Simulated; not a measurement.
# VO2: field gradients as cell or settings change, part 3 of 4

More tests of how the quadrupolar parameters of VO2 respond to changes of cell, atoms or settings. The cell is an entry of the Crystallography Open Database (COD). Its positions were relaxed in an earlier run. Planned: z stretched by -3 %, ions relaxed; z stretched by -2 %, ions relaxed; z stretched by -1 %, ions relaxed; z stretched by +1 %, ions relaxed.

DFT, PBE, plane-wave PAW, default files, scalar-relativistic. Earlier steps stand in the parts before.

## Step 4: Z stretched by -1 %, ions relaxed

input.yaml reads:

```yaml
crystal:
  lattice:
    - [6.015, -1.8465, 0.0]
    - [6.015, 1.8465, 0.0]
    - [-1.7803600742, 0.0, 6.106520148]
  atoms:
    - { symbol: V, position: [0.8039411142, 0.8039411142, 0.7220041174], spin: 1.0 }
    - { symbol: V, position: [0.1960588858, 0.1960588858, 0.2779958826], spin: 1.0 }
    - { symbol: V, position: [0.9005390809, 0.9005390809, 0.2973193573], spin: 1.0 }
    - { symbol: V, position: [0.0994609191, 0.0994609191, 0.7026806427], spin: 1.0 }
    - { symbol: O, position: [0.6349626456, 0.6349626456, 0.7046689669] }
    - { symbol: O, position: [0.3650373544, 0.3650373544, 0.2953310331] }
    - { symbol: O, position: [0.8627947944, 0.8627947944, 0.9933525006] }
    - { symbol: O, position: [0.1372052056, 0.1372052056, 0.0066474994] }
    - { symbol: O, position: [0.9407217079, 0.9407217079, 0.6319640941] }
    - { symbol: O, position: [0.0592782921, 0.0592782921, 0.3680359059] }
    - { symbol: O, position: [0.7334699262, 0.7334699262, 0.3421015627] }
    - { symbol: O, position: [0.2665300738, 0.2665300738, 0.6578984373] }
magnetization:
  spin_polarized: true
kpoints:
  mp_grid: { grid: [10, 10, 6] }
scf:
  occupations: { method: fermi_dirac, width: 0.05 }
hamiltonian:
  xc: pbe
  pseudopotentials: { kind: paw }
output:
  forces: true
  stress: true
  populations: true
  efg:
    quadrupole_moments_barn: { V: -0.052, O: -0.02558 }
    contact_densities: true
  write_density: true
  write_potential: true
  elf: true
  volumetric_format: npy
relax:
  f_tol: 0.02
  max_steps: 60
```

Started as:

```bash
$ dft run input.yaml --threads 4 --pin off --max-ram 8192MiB --backend cpu --events-out ev --progress --plain --runs-dir out
```

The program printed:

```text
Warning: output.stress: scf.convergence.dr2_threshold = 1e-7 eV (the SCF's general default) is looser than the 1.2e-9 eV advised for a printed stress (1e-10 eV for each atom of the cell: 12). What an SCF threshold leaves in a stress goes as its square root, and in the free energy as the threshold itself, and one threshold admits the most on a small cell: of the crystals measured, under no hybrid functional and no lock of the moments, on runs that ended without the residual-converged pass, on stresses that held no estimate of that error, the worst erred by over 100 MPa in a component at 1e-7 eV an atom and by under 5 at 1e-10. Every solve of this run answers to scf.convergence.dr2_threshold, and the tensor of one is reported: a single SCF on the reported geometry and on this run's grids (its basis.xc_grid and basis.ecutrho_ratio typed), with scf.convergence.dr2_threshold at 1.2e-9 eV or tighter, prints it and tightens no other solve. Else set scf.convergence.dr2_threshold to 1.2e-9 eV or tighter. The threshold is an SCF's pass mark: one that does not reach it within its budget of iterations ends unconverged, or closes short of it on a stop that the run arms, and scf.convergence.dr2_threshold's page says what that costs each kind of run
Warning: RAYON_NUM_THREADS=4 ignored (pool sized by the plan → 4); use --threads N
Engine: dft, x86_64-unknown-linux-gnu
Pseudopotentials: kind: paw
Pseudopotential: V, paw, valence charge 13, recommended cutoff 420 eV (normal), V.paw
Pseudopotential: O, paw, valence charge 6, recommended cutoff 420 eV (normal), O.paw
Functional definition: PBE
  parameter kappa = 0.804
  parameter beta = 0.06672455060314922
  exchange = pbe_x(kappa = kappa, mu = beta*pi^2/3)
  correlation = pbe_c(beta = beta)
Crystal: 12 atoms, lattice volume = 135.647 Å³
Basis set: ecut = 420 eV, 2659 PW (Γ), exchange–correlation on 90×90×90 points (8 copies of the dense FFT grid, shifted against one another)
Bands: 64, of which v1, the nominal top of the filled ones, is band 50 counted from 1 (49 counted from 0)
Symmetry: 4 space group operations
Space group: C2/m (ITA 12), of the structure as read, at distance tolerance 5.1e-5 Å
Magnetic group: BNS 12.58 (UNI 65), of the structure as read, at distance tolerance 5.1e-5 Å
k-points: 172 of 600
Non-local potential: V, projectors of the file, l = 0: 3, l = 1: 2, l = 2: 3, l = 3: 1
Non-local potential: O, projectors of the file, l = 0: 2, l = 1: 2, l = 2: 1
PAW form: soft (Blöchl's): semilocal exchange-correlation on the pseudo side does not see the compensation charge
PAW one-centre angular grid: V, 590 points (default); XC on 64 Gauss nodes
PAW one-centre angular grid: O, 110 points (default); XC on 64 Gauss nodes
Initial density: superposition of atomic densities (chi_scale 0.1, normalization cell, long waves kept (reshape's long-wave potential 0.09 eV rms))
Starting moments: Σ|m| = 4 μB on 4 of 12 sites
Initial wavefunctions: pseudopotential atomic-orbital guess
Functional: x = pbe(κ = 0.804, μ = 0.2195149727645171), c = pbe(β = 0.06672455060314922)
SCF iter   1: F=—  HF=-16198.714823 eV  |F-HF|=—  |Δ(HF+E_count)|=         —  Δρ=3.31e-2 (↑3.31e-2 ↓3.13e-2)  dr2=4.79e0  dr2_m=3.13e-1  M=3.982 μB ∫|m|=4.449 μB  β_m=0.30  ethr=3.10e-3  ⟨swp⟩=5.5  Hψ=74299  notcnv=0
Mixer restart at iter 1: flushing history
preconditioner: auto → Kerker (q_TF=auto, 2.593 Å⁻¹)  [metal: Δε(μ)=0.001 eV  Ē_g=10.060 eV  σ=0.050 eV  W_gap=0.01  n_scr=40 (ndim 8)  ℏωp=26.3 eV  f_vac=0.052  D(μ)=6.89/eV (n_scr^D=60)]
spin=Collinear: Kerker preconditioning applied to the charge; magnetization (m = ρ↑ − ρ↓) channel mixes plain (no charge-response kernel on spin).
SCF iter   2: F=—  HF=-16197.576799 eV  |F-HF|=—  |Δ(HF+E_count)|=    1.14e0  Δρ=2.59e-2 (↑2.59e-2 ↓2.12e-2)  dr2=2.93e0  dr2_m=1.81e-1  M=3.996 μB ∫|m|=4.569 μB  β_m=0.58  ethr=3.10e-3  ⟨swp⟩=2.0  Hψ=29015  notcnv=0  defer=634
SCF iter   3: F=—  HF=-16198.041113 eV  |F-HF|=—  |Δ(HF+E_count)|=   4.64e-1  Δρ=9.61e-3 (↑9.61e-3 ↓9.23e-3)  dr2=9.85e-1  dr2_m=1.56e-2  M=4.000 μB ∫|m|=4.797 μB  β_m=0.70  ethr=2.93e-3  ⟨swp⟩=2.0  Hψ=34654  notcnv=0  defer=634
SCF iter   4: F=—  HF=-16197.757590 eV  |F-HF|=—  |Δ(HF+E_count)|=   2.84e-1  Δρ=4.66e-3 (↑4.66e-3 ↓4.31e-3)  dr2=2.90e-1  dr2_m=1.56e-3  M=4.000 μB ∫|m|=4.953 μB  β_m=0.85  ethr=9.85e-4  ⟨swp⟩=3.0  Hψ=40924  notcnv=0  defer=695
SCF iter   5: F=—  HF=-16197.779234 eV  |F-HF|=—  |Δ(HF+E_count)|=         —  Δρ=4.26e-3 (↑4.26e-3 ↓2.86e-3)  dr2=9.86e-2  dr2_m=1.43e-3  M=4.000 μB ∫|m|=4.945 μB  β_m=0.85  ethr=2.90e-4  ⟨swp⟩=2.1  Hψ=34484  notcnv=0  defer=697
Mixer restart at iter 5: flushing history
SCF iter   6: F=—  HF=-16197.801374 eV  |F-HF|=—  |Δ(HF+E_count)|=   2.21e-2  Δρ=2.14e-3 (↑2.14e-3 ↓1.84e-3)  dr2=4.14e-2  dr2_m=3.52e-4  M=4.000 μB ∫|m|=4.941 μB  β_m=0.85  ethr=9.86e-5  ⟨swp⟩=2.2  Hψ=37113  notcnv=0  defer=697
SCF iter   7: F=—  HF=-16197.809357 eV  |F-HF|=—  |Δ(HF+E_count)|=   7.98e-3  Δρ=1.22e-3 (↑1.22e-3 ↓9.32e-4)  dr2=2.25e-2  dr2_m=1.70e-4  M=4.000 μB ∫|m|=4.934 μB  β_m=0.93  ethr=4.14e-5  ⟨swp⟩=2.5  Hψ=38707  notcnv=0  defer=683
SCF iter   8: F=—  HF=-16197.816276 eV  |F-HF|=—  |Δ(HF+E_count)|=   6.92e-3  Δρ=6.98e-4 (↑6.98e-4 ↓4.93e-4)  dr2=5.65e-3  dr2_m=6.49e-5  M=4.000 μB ∫|m|=4.928 μB  β_m=0.95  ethr=2.25e-5  ⟨swp⟩=2.0  Hψ=34351  notcnv=0  defer=683
SCF iter   9: F=—  HF=-16197.817964 eV  |F-HF|=—  |Δ(HF+E_count)|=   1.69e-3  Δρ=5.47e-4 (↑5.47e-4 ↓1.91e-4)  dr2=1.18e-3  dr2_m=7.67e-5  M=4.000 μB ∫|m|=4.925 μB  β_m=0.91  ethr=5.65e-6  ⟨swp⟩=2.0  Hψ=35212  notcnv=0  defer=684
SCF iter  10: F=—  HF=-16197.818129 eV  |F-HF|=—  |Δ(HF+E_count)|=   1.65e-4  Δρ=3.60e-4 (↑3.60e-4 ↓1.68e-4)  dr2=3.44e-4  dr2_m=2.64e-5  M=4.000 μB ∫|m|=4.923 μB  β_m=0.95  ethr=1.18e-6  ⟨swp⟩=2.0  Hψ=31137  notcnv=0  defer=683
SCF iter  11: F=—  HF=-16197.818264 eV  |F-HF|=—  |Δ(HF+E_count)|=   1.35e-4  Δρ=1.51e-4 (↑1.51e-4 ↓7.49e-5)  dr2=7.89e-5  dr2_m=4.49e-6  M=4.000 μB ∫|m|=4.923 μB  β_m=0.98  ethr=3.44e-7  ⟨swp⟩=2.0  Hψ=30576  notcnv=0  defer=683
SCF iter  12: F=—  HF=-16197.818275 eV  |F-HF|=—  |Δ(HF+E_count)|=   1.11e-5  Δρ=7.53e-5 (↑7.53e-5 ↓3.78e-5)  dr2=1.85e-5  dr2_m=1.51e-6  M=4.000 μB ∫|m|=4.923 μB  β_m=0.99  ethr=7.89e-8  ⟨swp⟩=2.0  Hψ=31185  notcnv=0  defer=683
SCF iter  13: F=—  HF=-16197.818282 eV  |F-HF|=—  |Δ(HF+E_count)|=   7.02e-6  Δρ=6.30e-5 (↑6.30e-5 ↓1.87e-5)  dr2=1.08e-5  dr2_m=8.59e-7  M=4.000 μB ∫|m|=4.924 μB  β_m=0.99  ethr=1.85e-8  ⟨swp⟩=2.0  Hψ=30030  notcnv=0  defer=683
SCF iter  14: F=—  HF=-16197.818282 eV  |F-HF|=—  |Δ(HF+E_count)|=   4.35e-7  Δρ=4.37e-5 (↑4.37e-5 ↓7.12e-6)  dr2=3.65e-6  dr2_m=5.73e-7  M=4.000 μB ∫|m|=4.924 μB  β_m=1.00  ethr=1.08e-8  ⟨swp⟩=2.0  Hψ=37453  notcnv=0  defer=683
SCF iter  15: F=—  HF=-16197.818283 eV  |F-HF|=—  |Δ(HF+E_count)|=   9.56e-7  Δρ=7.48e-5 (↑7.48e-5 ↓1.31e-5)  dr2=1.60e-5  dr2_m=1.27e-6  M=4.000 μB ∫|m|=4.924 μB  β_m=1.00  ethr=3.65e-9  ⟨swp⟩=2.0  Hψ=24140  notcnv=0  defer=683
SCF iter  16: F=-16197.818282 eV  HF=-16197.818282 eV  |F-HF|=3.68e-7  |Δ(HF+E_count)|=   8.68e-7  Δρ=1.09e-5 (↑1.09e-5 ↓3.30e-6)  dr2=3.88e-7  dr2_m=2.30e-8  M=4.000 μB ∫|m|=4.924 μB  ethr=3.65e-9  ⟨swp⟩=7.0  Hψ=134428  notcnv=0
SCF 1 converged in 16 iterations: F = -16197.818282 eV  dr2 = 3.88e-7
relax step   1: F+E_penalty+E_count = -16197.81828194 eV  Δ(F+E_penalty+E_count) = +0.000e0 eV  max|allowed force component| = 5.774e-1 eV/Å  Δτ_max = 0.0000 Å  (16 SCF iters, dr2 threshold 1.00e-5 eV, accepted)
[... 13 lines left out ...]
relax step   2: F+E_penalty+E_count = -16197.82579374 eV  Δ(F+E_penalty+E_count) = -7.512e-3 eV  max|allowed force component| = 3.016e-1 eV/Å  Δτ_max = 0.0065 Å  (6 SCF iters, dr2 threshold 2.08e-5 eV, accepted)
[... 12 lines left out ...]
relax step   3: F+E_penalty+E_count = -16197.82905046 eV  Δ(F+E_penalty+E_count) = -3.257e-3 eV  max|allowed force component| = 4.474e-2 eV/Å  Δτ_max = 0.0092 Å  (9 SCF iters, dr2 threshold 5.69e-6 eV, accepted)
[... 15 lines left out ...]
relax step   4: F+E_penalty+E_count = -16197.82929334 eV  Δ(F+E_penalty+E_count) = -2.429e-4 eV  max|allowed force component| = 7.500e-2 eV/Å  Δτ_max = 0.0086 Å  (12 SCF iters, accepted)
[... 13 lines left out ...]
relax step   5: F+E_penalty+E_count = -16197.82996280 eV  Δ(F+E_penalty+E_count) = -6.695e-4 eV  max|allowed force component| = 3.245e-2 eV/Å  Δτ_max = 0.0032 Å  (10 SCF iters, accepted)
[... 15 lines left out ...]
relax step   6: F+E_penalty+E_count = -16197.83016070 eV  Δ(F+E_penalty+E_count) = -1.979e-4 eV  max|allowed force component| = 1.780e-2 eV/Å  Δτ_max = 0.0084 Å  (12 SCF iters, accepted)
NSCF: frozen V_eff on 172 k-points
the band table was solved once a step of the walk had ended and its energy, with any forces and stress, was formed, with the checks that follow a solve (91135 applications of the Hamiltonian). They found nothing against the state; the energy, forces and stress were not computed again (output.eigenvalues in the input reference)
SCF converged after 12 iterations
Magnetization: 4.0000 μB (52.0000 up, 48.0000 down)
Absolute magnetization: 4.9536 μB (∫|ρ↑−ρ↓|, with the PAW one-centre terms)
Spin contamination: 0.0731 ħ² per cell (⟨S²⟩ above its minimum at these occupations)
Per-site moments (μB) at R_I (Å): [(0.6744082726892981, 0.6981637395502218), (0.6744082726893003, 0.6981637395502236), (0.8839292883987139, 0.753166037604324), (0.8839292883987128, 0.753166037604323), (-0.047578317013291196, 0.7815054126091653), (-0.04757831701329104, 0.7815054126091652), (-0.09433382025022553, 0.6981637395502218), (-0.09433382025022576, 0.6981637395502236), (-0.04752165858486199, 0.753166037604323), (-0.04752165858486234, 0.753166037604324), (-0.015532846335885558, 0.7894834398798349), (-0.015532846335885208, 0.7894834398798353)]
Free energy (F): -16197.830161 eV
Harris-Foulkes:  -16197.830161 eV  (|F-HF|=5.02e-10)
Internal energy: -16197.788018 eV  (E = F + TS)
E sigma→0 (E₀):  -16197.809089 eV
Entropy (-TS):   -0.042143 eV (-3.512 meV/atom)
Fermi energy:    9.166593 eV
--- Per-component energies (eV) ---
[... 14 lines left out ...]
--- Forces (eV/Å), atoms counted from 1 ---
  atom   1  V      0.01394196    -0.00000000     0.00462153
  atom   2  V     -0.01394196     0.00000000    -0.00462153
  atom   3  V      0.00796349    -0.00000000     0.01658944
  atom   4  V     -0.00796349     0.00000000    -0.01658944
  atom   5  O     -0.00504532     0.00000000    -0.00253505
  atom   6  O      0.00504532    -0.00000000     0.00253505
  atom   7  O     -0.00017256     0.00000000     0.01172008
  atom   8  O      0.00017256    -0.00000000    -0.01172008
  atom   9  O      0.01780200     0.00000000    -0.00055237
  atom  10  O     -0.01780200    -0.00000000     0.00055237
  atom  11  O      0.01561761     0.00000000     0.00141361
  atom  12  O     -0.01561761    -0.00000000    -0.00141361
  max |Σ_I F_I| component: 1.73e-18 eV/Å
--- Stress (GPa, compression-positive) ---
        1.092092       0.000000      -0.893004
        0.000000       2.555227      -0.000000
       -0.893004      -0.000000       2.472858
  P = ⅓ Tr σ = 2.0401 GPa (20.401 kbar)
--- PAW observables at the nuclei: V_zz in 10²¹ V/m², potentials from the cell's mean, atoms counted from 1 ---
  atom   1  V  V_zz =    +2.279718   η = 0.6141   by run symmetry: allowed   C_q = -2.8664 MHz
            electrostatic potential = -2688.451183 V   contact ρ = 66010.593704 e/Å³   contact ρ_s (e/Å³): all electrons -0.690030, valence +0.962746
  atom   2  V  V_zz =    +2.279718   η = 0.6141   by run symmetry: allowed   C_q = -2.8664 MHz
            electrostatic potential = -2688.451183 V   contact ρ = 66010.593704 e/Å³   contact ρ_s (e/Å³): all electrons -0.690030, valence +0.962746
  atom   3  V  V_zz =    +2.046889   η = 0.0243   by run symmetry: allowed   C_q = -2.5737 MHz
            electrostatic potential = -2688.566272 V   contact ρ = 66008.239849 e/Å³   contact ρ_s (e/Å³): all electrons -0.809100, valence +1.198742
  atom   4  V  V_zz =    +2.046889   η = 0.0243   by run symmetry: allowed   C_q = -2.5737 MHz
            electrostatic potential = -2688.566272 V   contact ρ = 66008.239849 e/Å³   contact ρ_s (e/Å³): all electrons -0.809100, valence +1.198742
  atom   5  O  V_zz =    -2.779084   η = 0.8921   by run symmetry: allowed   C_q = +1.7189 MHz
            electrostatic potential = -622.853376 V   contact ρ = 2157.600612 e/Å³   contact ρ_s (e/Å³): all electrons -0.061026, valence -0.142370
  atom   6  O  V_zz =    -2.779084   η = 0.8921   by run symmetry: allowed   C_q = +1.7189 MHz
            electrostatic potential = -622.853376 V   contact ρ = 2157.600612 e/Å³   contact ρ_s (e/Å³): all electrons -0.061026, valence -0.142370
  atom   7  O  V_zz =    +0.999004   η = 0.9990   by run symmetry: allowed   C_q = -0.6179 MHz
            electrostatic potential = -622.582867 V   contact ρ = 2159.122827 e/Å³   contact ρ_s (e/Å³): all electrons -0.201478, valence -0.369166
  atom   8  O  V_zz =    +0.999004   η = 0.9990   by run symmetry: allowed   C_q = -0.6179 MHz
            electrostatic potential = -622.582867 V   contact ρ = 2159.122827 e/Å³   contact ρ_s (e/Å³): all electrons -0.201478, valence -0.369166
  atom   9  O  V_zz =    +2.048329   η = 0.3191   by run symmetry: allowed   C_q = -1.2669 MHz
            electrostatic potential = -622.652571 V   contact ρ = 2157.629320 e/Å³   contact ρ_s (e/Å³): all electrons -0.147961, valence -0.229705
  atom  10  O  V_zz =    +2.048329   η = 0.3191   by run symmetry: allowed   C_q = -1.2669 MHz
            electrostatic potential = -622.652571 V   contact ρ = 2157.629320 e/Å³   contact ρ_s (e/Å³): all electrons -0.147961, valence -0.229705
  atom  11  O  V_zz =    +2.784508   η = 0.4875   by run symmetry: allowed   C_q = -1.7223 MHz
            electrostatic potential = -622.671112 V   contact ρ = 2157.093430 e/Å³   contact ρ_s (e/Å³): all electrons -0.018324, valence -0.046587
  atom  12  O  V_zz =    +2.784508   η = 0.4875   by run symmetry: allowed   C_q = -1.7223 MHz
            electrostatic potential = -622.671112 V   contact ρ = 2157.093430 e/Å³   contact ρ_s (e/Å³): all electrons -0.018324, valence -0.046587
--- Band table (eV; the first three rows and the last of 344) ---
  k-point 0 ↑: bands = ["-56.9350", "-56.9287", "-56.8715", "-56.8631", "-30.9634", "-30.9091", "-30.8359", "-30.8053", "-30.7564", "-30.7389", "-30.6965", "-30.6923", "-30.6852", "-30.6671", "-30.6645", "-30.6479", "-11.0015", "-10.1333", "-9.7466", "-9.6565", "-9.4816", "-9.4380", "-9.4005", "-9.2734", "2.1044", "2.3136", "2.5089", "2.6335", "2.8704", "2.8711", "3.2368", "3.2892", "3.5887", "3.9395", "4.2386", "4.5337", "4.6711", "5.0823", "5.1027", "5.2125", "5.2225", "5.5334", "5.5988", "5.7743", "5.7940", "5.9677", "6.4419", "6.5624", "8.2861", "8.5848", "8.8575", "9.0513", "9.0615", "9.3177", "10.1128", "10.2385", "10.2829", "10.4608", "10.6733", "10.8897", "11.0262", "11.4740", "11.8120", "11.9621"]
[... 3 lines left out ...]
--- Relaxed structure (6 steps of the walk, 6 accepted, 0 SCFs on fresh bases) ---
  F+E_penalty+E_count = -16197.83016070 eV   max|allowed force component| = 1.780e-2 eV/Å
  atoms:
    - { symbol: V, position: [0.8023355572100701, 0.8023355572100701, 0.7183827662941953] }
    - { symbol: V, position: [0.1976644427899301, 0.1976644427899301, 0.2816172337058052] }
    - { symbol: V, position: [0.9011058090672326, 0.9011058090672326, 0.29652183945537397] }
    - { symbol: V, position: [0.0988941909327673, 0.0988941909327673, 0.703478160544626] }
    - { symbol: O, position: [0.6342036533024833, 0.6342036533024833, 0.7039075638292488] }
    - { symbol: O, position: [0.3657963466975168, 0.3657963466975168, 0.2960924361707514] }
    - { symbol: O, position: [0.862077347321229, 0.862077347321229, 0.9929817055356084] }
    - { symbol: O, position: [0.13792265267877082, 0.13792265267877082, 0.0070182944643915526] }
    - { symbol: O, position: [0.9409881590955811, 0.9409881590955811, 0.6338951176690157] }
    - { symbol: O, position: [0.05901184090441887, 0.05901184090441887, 0.3661048823309845] }
    - { symbol: O, position: [0.7342080205126288, 0.7342080205126288, 0.34410980167910526] }
    - { symbol: O, position: [0.26579197948737127, 0.26579197948737127, 0.6558901983208947] }
--- Löwdin populations: 12 sites ---
  site symbol       q [e]    m [muB]
     0      V     11.6638     1.0106
     1      V     11.6638     1.0106
     2      V     11.6649     1.2357
     3      V     11.6649     1.2357
     4      O      6.6579    -0.0588
     5      O      6.6579    -0.0588
     6      O      6.4955    -0.1279
     7      O      6.4955    -0.1279
     8      O      6.6339    -0.0623
     9      O      6.6339    -0.0623
    10      O      6.7232    -0.0168
    11      O      6.7232    -0.0168
  spilling = 0.003215 (of n_electrons = 100.000000)
```

Run time: 1.9 min. Hardware: 4 threads of AMD EPYC 9R45 (Zen 5), shared host; peak memory 2.6 GiB.

Step by step:

| step | energy change (eV) | largest force component (eV/Å) |
| --- | --- | --- |
| 1 | 0.0000 | 0.577 |
| 2 | -0.0075 | 0.302 |
| 3 | -0.0108 | 0.045 |
| 4 | -0.0110 | 0.075 |
| 5 | -0.0117 | 0.032 |
| 6 | -0.0119 | 0.018 |

Atom 2 and its like (V) moved farthest, 0.026 Å; the mean move was 0.013 Å.

State: no gap over 0.1 eV on the mesh, largest force 0.018 eV/Å, pressure 2.0 GPa, net moment 4.00 μB.

Beside the values of step 2 (V_zz in 10²¹ V/m²):

| site | atoms | V_zz, step 2 | V_zz, step 4 | η, step 2 | η, step 4 | m, step 2 (μB) | m, step 4 (μB) |
| --- | --- | --- | --- | --- | --- | --- | --- |
| V1 | 1, 2 | 1.30 | 2.28 | 0.75 | 0.61 | 0.71 | 0.67 |
| V3 | 3, 4 | 2.38 | 2.05 | 0.39 | 0.02 | 0.83 | 0.88 |
| O5 | 5, 6 | -2.88 | -2.78 | 0.95 | 0.89 | -0.04 | -0.05 |
| O7 | 7, 8 | 0.84 | 1.00 | 0.80 | 1.00 | -0.10 | -0.09 |
| O9 | 9, 10 | 1.99 | 2.05 | 0.44 | 0.32 | -0.05 | -0.05 |
| O11 | 11, 12 | 2.56 | 2.78 | 0.47 | 0.49 | -0.01 | -0.02 |

The sizes of the gradients above 0.15 moved by 11 % in the median, 75 % at the site that moves most (small gradients counted from 0.15; V1, 1.30 to 2.28).

(Part 3 of 4 ends here.)
